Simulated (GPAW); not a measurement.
# SnSeS (P3m1) in GPAW: band structure with r2SCAN

Aim: the band structure of SnSeS with r2SCAN.

Everything below comes from runs of GPAW 26.7.0. Logs are shortened: lines on timing, memory, paths and dates and some standing lists are left out, and cuts for length are marked. The log counts tension as positive stress, the text compression.

## 1. The structure

Symmetry: P3m1, No. 156, trigonal system. The conventional cell has a = 3.760 Å, b = 3.760 Å, c = 6.364 Å, α = 90.00°, β = 90.00°, γ = 120.00°. Sn (site symmetry 3m) has 3 S at 2.61 Å and 3 Se at 2.69 Å as nearest neighbours. Se (site symmetry 3m) has 3 Sn at 2.69 Å as nearest neighbours. S (site symmetry 3m) has 3 Sn at 2.61 Å as nearest neighbours.

The cell comes from a database or a generator and needn't be the stable form of this composition.

## 2. Band structure, r2SCAN

File run.py:

```python
from ase import Atoms
from ase.dft.bandgap import bandgap
from ase.io import write
from ase.units import GPa
from gpaw import GPAW, PW

atoms = Atoms(['Sn', 'Se', 'S'],
              cell=[[3.76020271, 0.0, 0.0],
                    [-1.880101355, 3.2564310702, 0.0],
                    [0.0, 0.0, 6.36402501]],
              scaled_positions=[[0.3333333333, 0.6666666667, 0.00764606],
                                [0.0, 0.0, 0.7577104],
                                [0.6666666667, 0.3333333333, 0.23464454]],
              pbc=True)

calc = GPAW(mode=PW(600),
            xc='MGGA_X_R2SCAN+MGGA_C_R2SCAN',
            kpts={'size': (7, 7, 4), 'gamma': True},
            occupations={'name': 'fermi-dirac', 'width': 0.05},
            nbands=24,
            convergence={'density': 1e-05, 'energy': 1e-05},
            maxiter=150,
            txt='gpaw.txt')
atoms.calc = calc
energy = atoms.get_potential_energy()
forces = atoms.get_forces()
stress = atoms.get_stress()
calc.write('gs.gpw')
write('result.traj', atoms)
print(f'Energy: {energy:.6f} eV')
print('Forces (eV/A):')
print(forces.round(4))
print('Stress (GPa):', (stress / GPa).round(3))
print('Fermi level:', round(calc.get_fermi_level(), 4), 'eV')
print(f'Gap: {bandgap(calc)[0]:.4f} eV, direct: {bandgap(calc, direct=True)[0]:.4f} eV')

path = atoms.cell.bandpath('GMKGALHA,LM,KH', npoints=100, eps=1e-4)
bs_calc = calc.fixed_density(kpts=path, symmetry='off', nbands=39,
                             convergence={'bands': 'CBM+6.0', 'eigenstates': 1e-6}, txt='bands.txt')
bs = bs_calc.band_structure()
bs.write('bs.json')
print(f'Gap on the path: {bandgap(bs_calc)[0]:.4f} eV')
```

Potentials or basis: GPAW PAW data sets (gpaw-data 1.2.1), pw.

The run is started by

```bash
$ OMP_NUM_THREADS=1 python run.py
```

gpaw.txt:

```text
__  _  _
 | _ |_)|_||  |
 |__||  | ||/\| - 26.7.0

Input parameters:
  mode=PW(ecut=600.0),
  convergence={'density': 1e-05, 'energy': 1e-05},
  kpts=MonkhorstPack(size=(7, 7, 4), gamma=True),
  maxiter=150,
  nbands=24,
  occupations=Occupations(name='fermi-dirac', width=0.05),
  xc=XC(name='MGGA_X_R2SCAN+MGGA_C_R2SCAN')

Diagonalizing LCAO Hamiltonian
Converting LCAO to pw mode

       Se

            S
        Sn

Atoms  # Å, Bohr magnetons
|   | symbol |         x |        y |        z |    initial magnetic moments |
|---|--------|-----------|----------|----------|-----------------------------|
| 0 |     Sn | -0.000000 | 2.170954 | 0.048660 | ( 0.0000,  0.0000,  0.0000) |
| 1 |     Se |  0.000000 | 0.000000 | 4.822088 | ( 0.0000,  0.0000,  0.0000) |
| 2 |      S |  1.880101 | 1.085477 | 1.493284 | ( 0.0000,  0.0000,  0.0000) |

Unit cell  # Å
| periodic |         x |        y |        z |  lengths |     angles |
|----------|-----------|----------|----------|----------|------------|
|      yes |  3.760203 | 0.000000 | 0.000000 | 3.760203 |  90.000000 |
|      yes | -1.880101 | 3.256431 | 0.000000 | 3.760203 |  90.000000 |
|      yes |  0.000000 | 0.000000 | 6.364025 | 6.364025 | 120.000000 |

Number of symmetries: 6
Symmetry operations  # r_c * U_cc + t_c -> r_c
|   | kind |            matrix            |
|---|------|------------------------------|
| 0 |  σ   |  1, 1, 0,  0,-1, 0,  0, 0, 1 |
| 1 |  E   |  1, 0, 0,  0, 1, 0,  0, 0, 1 |
| 2 |  C3  |  0, 1, 0, -1,-1, 0,  0, 0, 1 |
| 3 |  σ   |  0,-1, 0, -1, 0, 0,  0, 0, 1 |
| 4 |  σ   | -1, 0, 0,  1, 1, 0,  0, 0, 1 |
| 5 |  C3  | -1,-1, 0,  1, 0, 0,  0, 0, 1 |

BZ-sampling:
  Number of BZ points: 196
  Number of IBZ points: 28

  Monkhorst-Pack size: [7, 7, 4]
  Monkhorst-Pack shift: [0.0, 0.0, 0.125]

K-points  # in reciprocal-cell coordinates
|     |                                coordinates |     weight |
|-----|--------------------------------------------|------------|
|   0 | (  0.00000000,   0.00000000,   0.00000000) | 0.00510204 |
|   1 | (  0.00000000,   0.00000000,   0.25000000) | 0.01020408 |
|   2 | (  0.00000000,   0.00000000,   0.50000000) | 0.00510204 |
|   3 | (  0.14285714,   0.00000000,  -0.25000000) | 0.03061224 |
|   4 | (  0.14285714,   0.00000000,   0.00000000) | 0.03061224 |
|   5 | (  0.14285714,   0.00000000,   0.25000000) | 0.03061224 |
|   6 | (  0.14285714,   0.00000000,   0.50000000) | 0.03061224 |
|   7 | (  0.28571429,  -0.14285714,   0.00000000) | 0.03061224 |
|   8 | (  0.28571429,  -0.14285714,   0.25000000) | 0.06122449 |
|   9 | (  0.28571429,  -0.14285714,   0.50000000) | 0.03061224 |
| ... |                                            |            |
|  27 | (  0.42857143,   0.42857143,   0.50000000) | 0.03061224 |

Plane wave coefficients: 2625
Cutoff: 600.0 eV

Spin-components: 1 (collinear spins)
Bands:           24
Projectors:      16
Spin-degeneracy: 2
Datatype:        complex128

Parallelization:
  kpt:    1
  domain: 1
  band:   1

Density:
  Valence electrons: 26.0
  Components: 1
  Grid points: [24 24 36]
  Charge: 0.0  # |e|

Potential:
  Grid points: [24 24 36]

species:
  Sn:
    name:    Tin
    Z:       50.0
    valence: 14
    core:    36
    charge:  0.0  # [|e|]
    compensation charges:
      type: gauss
      rc: 0.38  # [Å]
      lmax: 2
    cutoffs:
      filter: 2.23  # [Å]
      core: 2.35  # [Å]
    projectors
    | kind |    occ | energy [eV] | rcut [Å] |
    |------|--------|-------------|----------|
    |   5s |  2.000 |     -10.538 |    1.201 |
    |   5p |  2.000 |      -3.696 |    1.270 |
    |   4d | 10.000 |     -25.845 |    1.185 |
    |    s |        |      16.674 |    1.201 |
    |    p |        |      23.515 |    1.270 |
    |    d |        |       1.367 |    1.185 |

    Using partial waves for Sn as LCAO basis

  Se:
    name:    Selenium
    Z:       34.0
    valence: 6
    core:    28
    charge:  0.0  # [|e|]
    compensation charges:
      type: gauss
      rc: 0.27  # [Å]
      lmax: 2
    cutoffs:
      filter: 1.77  # [Å]
      core: 2.67  # [Å]
    projectors
    | kind |    occ | energy [eV] | rcut [Å] |
    |------|--------|-------------|----------|
    |   4s |  2.000 |     -17.277 |    0.847 |
    |   4p |  4.000 |      -6.512 |    1.005 |
    |    s |        |       9.935 |    0.847 |
    |    p |        |      20.699 |    1.005 |
    |    d |        |       0.000 |    0.847 |

    Using partial waves for Se as LCAO basis

  S:
    name:    Sulfur
    Z:       16.0
    valence: 6
    core:    10
    charge:  0.0  # [|e|]
    compensation charges:
      type: gauss
      rc: 0.24  # [Å]
      lmax: 2
    cutoffs:
      filter: 1.77  # [Å]
      core: 1.66  # [Å]
    projectors
    | kind |    occ | energy [eV] | rcut [Å] |
    |------|--------|-------------|----------|
    |   3s |  2.000 |     -17.254 |    0.974 |
    |   3p |  4.000 |      -7.008 |    0.979 |
    |    s |        |       9.957 |    0.974 |
    |    p |        |      20.203 |    0.979 |
    |    d |        |       0.000 |    0.900 |

    Using partial waves for S as LCAO basis

Reference energy: -244971.845335  # eV

eigensolver:
  PPCG
  Converge bands: occupied
  niter=2

density mixing:
  MSR1-Mixer
  Pratt-step length: 0.05
  Maximum mixing coefficient: 0.75
  Old densities: 10
  SVD Regularization: 0.005
  Good broyden scale: 1.0
  Trust region scale: 1.0
  Backstep threshold: 4.0
  History deletion threshold: 6.0
  Fourier metric: weight=20.0, sigma=0.015

occupation numbers:
  Fermi-Dirac:
    width: 0.0500  # eV

poisson solver:
  ecut: 4800.0  # eV

xc functional:
  name: MGGA_X_R2SCAN+MGGA_C_R2SCAN with 2 nearest neighbor stencil

convergence criteria:
- Maximum integral of absolute [dens]ity change: 1e-05 electrons / valence electron
- Maximum [total energy] change in last 3 cyles: 1e-05 eV / valence electron
- Maximum integral of absolute [eigenst]ate change: 4e-08 eV^2 / valence electron
maximum number of iterations: 150

SCF iterations
|iter     | |      energy | eigst |  dens |
|---------|-|-------------|-------|-------|
|iter:   1| |  -44.721619 | +0.10 |       |
|iter:   2| |  -40.695239 | -1.24 | -1.21 |
|iter:   3| |-20728779.600185 | +7.10 | -1.19 |
|iter:   4| |   -3.961998 | +1.97 | +2.51 |
|iter:   5| |  -40.561853 | +1.13 | -0.52 |
|iter:   6| |  -40.591810 | -0.71 | -1.29 |
|iter:   7| |  -40.581770 | -2.30 | -1.72 |
|iter:   8| |  -40.556147 | -2.77 | -1.82 |
|iter:   9| |  -40.553918 | -3.60 | -2.25 |
|iter:  10| |  -40.553641 | -4.50 | -2.67 |
|iter:  11| |  -40.553641 | -5.68 | -3.13 |
|iter:  12| |  -40.553630c| -6.16 | -3.41 |
|iter:  13| |  -40.553628c| -6.73 | -3.84 |
|iter:  14| |  -40.553628c| -8.12c| -4.52 |
|iter:  15| |  -40.553628c| -8.71c| -5.35c|

Converged in 15 steps
Energy contributions relative to reference atoms: (reference = -244971.845335)

Energy contributions:
  Kinetic:          21.592893
  Coulomb:         -19.269190
  Zero:             -0.276154
  External:          0.000000
  Xc:              -42.601178
  Entropy:          -0.000000
  Spinorbit:         0.000000
  ----------------------------
  Free energy:     -40.553628
  Extrapolated:    -40.553628

dipole moment: (-8.350462, -11.147814, -19.992034)  # |e|*Ang

Fermi level: 4.556
Eigenvalues  # (at kpt = [0.000, 0.000, 0.000])
| band index |      eig [eV] | occ [0-2] |
|------------|---------------|-----------|
|          0 |       -17.937 |     2.000 |
|        ... |               |           |
|          5 |       -10.329 |     2.000 |
|          6 |        -8.582 |     2.000 |
|          7 |        -1.834 |     2.000 |
|          8 |         2.895 |     2.000 |
|          9 |         2.895 |     2.000 |
|         10 |         3.547 |     2.000 |
[... 8 lines left out ...]
|         19 |        13.539 |     0.000 |
|         20 |        14.215 |     0.000 |
|        ... |               |           |
|         23 |        15.609 |     0.000 |

Gap: 1.352 eV
Transition (v -> c):
  (s=0, k=2, n=12, [0.00, 0.00, 0.50]) -> (s=0, k=18, n=13, [0.43, 0.00, -0.25])
Direct/indirect transitions are different
Direct gap: 1.764 eV
Transition at: (s=0, k=18, n=12, [0.43, 0.00, -0.25])

Forces  # eV/Ang
|       x |       y |        z |
|---------|---------|----------|
| 0.00000 | 0.00000 | -0.01970 |  # Sn   0
| 0.00000 | 0.00000 |  0.03299 |  # Se   1
| 0.00000 | 0.00000 | -0.01440 |  # S    2

Stress tensor  # eV/Ang^3
|        x |         y |         z |
|----------|-----------|-----------|
| 0.001107 | -0.000000 |  0.000000 |
| 0.000000 |  0.001107 | -0.000000 |
| 0.000000 | -0.000000 |  0.000766 |

# Writing to gs.gpw (mode='')
```

It took 7.6 min on 1 thread of Arm Neoverse V1, shared host; peak memory 0.6 GiB.

Results:

| Item | Value |
| --- | --- |
| Free energy | -40.5536 eV |
| Pressure | -0.2 GPa |
| Largest force | 0.033 eV/Å |
| Band gap on the k mesh | 1.35 eV, indirect (least direct gap 1.76 eV) |
| Band gap along the path | 1.28 eV, indirect (least direct gap 1.75 eV) |

Forces on the atoms (eV/Å):
```
Sn   0.000  0.000 -0.020
Se   0.000  0.000  0.033
S    0.000  0.000 -0.014
```

Levels at the corners of the path, in eV from the valence-band top:
```tsv
point	band 11	band 12	band 13	band 14	band 15	band 16
Γ	-0.32	-0.04	-0.04	1.78	3.84	5.34
M	-2.61	-0.93	-0.33	1.50	4.61	6.26
K	-3.33	-1.33	-1.17	2.08	6.90	7.03
Γ	-0.32	-0.04	-0.04	1.78	3.84	5.34
A	-0.99	0.00	0.00	2.76	3.87	5.18
L	-2.03	-0.74	-0.53	1.30	4.90	5.66
H	-3.55	-0.62	-0.46	2.79	5.55	5.60
A	-0.99	0.00	0.00	2.76	3.87	5.18
L	-2.03	-0.74	-0.53	1.30	4.90	5.66
M	-2.61	-0.93	-0.33	1.50	4.61	6.26
K	-3.33	-1.33	-1.17	2.08	6.90	7.03
H	-3.55	-0.62	-0.46	2.79	5.55	5.60
```

Caveat: the PAW data sets were made with another functional, which shifts forces and pressure a little; spin-orbit coupling is left out, which moves the levels of the heavy elements.
